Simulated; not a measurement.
CdS with Be replacing Cd — gradients around a point defect

Defect: Be replacing Cd, neutral cell, 32 atoms; a supercell of CdS (wurtzite type, P6_3mc) built from an entry of the Crystallography Open Database (COD), with the ions relaxed around the defect (PBE).

Space group P3m1 (No. 156); a = 8.3000, c = 13.4740 Å, γ = 120.00°.

| site | Wyckoff | site symmetry | x | y | z |
| --- | --- | --- | --- | --- | --- |
| Be | 1a | 3m. | 0.0000 | 0.0000 | 0.0014 |
| Cd2 | 1a | 3m. | 0.0000 | 0.0000 | 0.4981 |
| Cd3 | 3d | .m. | 0.9984 | 0.4992 | 0.9979 |
| Cd4 | 3d | .m. | 0.0051 | 0.5026 | 0.5006 |
| Cd9 | 3d | .m. | 0.1629 | 0.8371 | 0.2419 |
| Cd10 | 3d | .m. | 0.1629 | 0.8371 | 0.7591 |
| Cd15 | 1c | 3m. | 0.6667 | 0.3333 | 0.2533 |
| Cd16 | 1c | 3m. | 0.6667 | 0.3333 | 0.7430 |
| S17 | 1a | 3m. | 0.0000 | 0.0000 | 0.1619 |
| S18 | 1a | 3m. | 0.0000 | 0.0000 | 0.6865 |
| S19 | 3d | .m. | 0.9981 | 0.4990 | 0.1871 |
| S20 | 3d | .m. | 0.0072 | 0.5036 | 0.6915 |
| S25 | 3d | .m. | 0.1659 | 0.8341 | 0.4326 |
| S26 | 3d | .m. | 0.1473 | 0.8527 | 0.9492 |
| S31 | 1c | 3m. | 0.6667 | 0.3333 | 0.4425 |
| S32 | 1c | 3m. | 0.6667 | 0.3333 | 0.9332 |

One atom of each set is listed.

Method: Kohn–Sham DFT, PBE, plane waves and PAW, scalar-relativistic, 420 eV cutoff, Γ-centred 3×3×2 k-points, Fermi–Dirac smearing 0.01 eV.

Conventions: |V_zz| ≥ |V_yy| ≥ |V_xx|, η = (V_xx − V_yy)/V_zz, C_Q = eQV_zz/h.

Moments used: Q(9Be) = 52.88 mb; Q(33S) = -69.40 mb. A dash for C_Q marks nuclei without such a moment.

The last gradient column comes from a run on the pure host: its own cell of 4 atoms at the same lattice, PBE, 9×9×5 k-points, ions relaxed with PBE. Small differences can come from the two k-meshes.

**Question.** List the sites by distance from the defect with their parameters.

**Answer.** The run is not spin-polarised.

```csv
site,atoms alike,distance (Å),to the next image (Å),V_zz (10²¹ V/m²),η,C_Q (MHz),V_zz (η) in the pure host
Be,1,0.00,8.30,-0.073,0.00,-0.094,Cd 0.29 (0.00)
S17,1,2.16,8.58,1.34,0.00,-2.25,-0.067 (0.00)
S26,3,2.23,6.59,2.10,0.17,-3.53,-0.067 (0.00)
Cd9,3,4.00,7.16,2.06,0.45,–,0.29 (0.00)
Cd10,3,4.02,7.17,-1.63,0.92,–,0.29 (0.00)
Cd3,3,4.15,4.15,3.82,0.74,–,0.29 (0.00)
Cd16,1,5.92,5.92,2.42,0.00,–,0.29 (0.00)
S31,1,7.63,7.63,0.29,0.00,-0.492,-0.067 (0.00)
Cd4,3,7.90,7.90,0.65,0.42,–,0.29 (0.00)
```

The nearest sites are listed, then the nearest (where missing) and the farthest of each element, and those where the tensor moves most: 9 of 16 sites, with |V_zz| up to 1.35 on the others.

Against the pure host, among the host's own atoms, the gradient tensor moves most on Cd3 at 4.15 Å, by 3.81 along its most changed direction (V_zz from 0.29 to 3.82, now along another axis); on Cd4, the farthest listed (7.90 Å), it moves by 0.54. On S26, Cd9, Cd10 and Cd3 the largest value lies along another axis than in the host, so the two V_zz can't be compared directly. On S17 and S31 the defect's part outweighs the host's, and V_zz turns sign along the same axis.

The impurity has 4 S at 2.16–2.23 Å.

The defect repeats with the cell of 32 atoms, so it feels its images. Cd3, Cd16, S31 and Cd4 lie about as near to a second image as to the first, so V_zz and η there (zeros too) aren't those beside a lone defect. The relaxation keeps the site symmetry 3m of the start, so the impurity can move only along its axis; a start off the site could end lower. Without spin–orbit coupling (the program notes it for Cd) the gradients can shift by some per cent, and by up to a factor of two, as the program warns. Where η is near 1 the sign of V_zz means little.

Of two timed runs behind this (inputs of 4 to 32 atoms), the shorter took 51 s of wall time and the longer 2.6 min, on 1 to 4 threads of Arm Neoverse N1 or Arm Neoverse V2. Launch command of the longer: `dft run input.yaml --threads 4 --pin off --max-ram 8192MiB --backend cpu --events-out ev --progress --plain --runs-dir out`. The machines were shared with other jobs. The program was a development build.
